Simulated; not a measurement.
# MoPt: the cost of one run

Computed with an electronic-structure code (DFT PBE, scalar-relativistic, plane waves, PAW, unless a step's input says otherwise).

1 further run of the same task is left out (it didn't finish).

### Step 1. The structure to begin with

Symmetry: P-6m2, No. 187, hexagonal system. The conventional cell has a = 2.821 Å, b = 2.821 Å, c = 4.527 Å, α = 90.00°, β = 90.00°, γ = 120.00°. Around Mo (site symmetry -6m2) lie 6 Pt at 2.79 Å and 6 Mo at 2.82 Å. Pt (site symmetry -6m2) is surrounded by 6 Mo at 2.79 Å and 6 Pt at 2.82 Å.

Structure file:

```
Mo Pt
1.0
     2.82147    0.00000    0.00000
    -1.41074    2.44347    0.00000
     0.00000    0.00000    4.52709
Mo Pt
1 1
Direct
  0.66667 0.33333 0.00000
  0.33333 0.66667 0.50000
```

The structure comes from the Materials Project (structure only).

### Step 2. A distortion that keeps the symmetry

Against the listed cell: strain xx, yy, zz, yz, xz, xy = -4.5, -4.5, -1.5, +0.0, +0.0, +0.0 %.

input.yaml

```yaml
crystal:
  lattice:
    - [2.6932104863, 0.0, 0.0]
    - [-1.3466052431, 2.3323886988, 0.0]
    - [0.0, 0.0, 4.4570992195]
  atoms:
    - { symbol: Mo, position: [0.66666667, 0.33333333, 0.0] }
    - { symbol: Pt, position: [0.33333333, 0.66666667, 0.5] }
basis:
  ecutwfc: 420
kpoints:
  mp_grid: { grid: [18, 18, 10] }
hamiltonian:
  xc: pbe
scf:
  occupations: { method: gaussian, width: 0.1 }
output:
  forces: true
  stress: true
  eigenvalues: true
  populations: true
```

Launch:

```console
dft run input.yaml --threads 1 --pin off --max-ram 1331MiB --backend cpu --events-out ev --progress --plain --runs-dir out
```

Q: Estimate wall time and peak memory on 1 thread of an x86-64 CPU, shared host.

About 23 s, with a peak of 0.43 GiB.
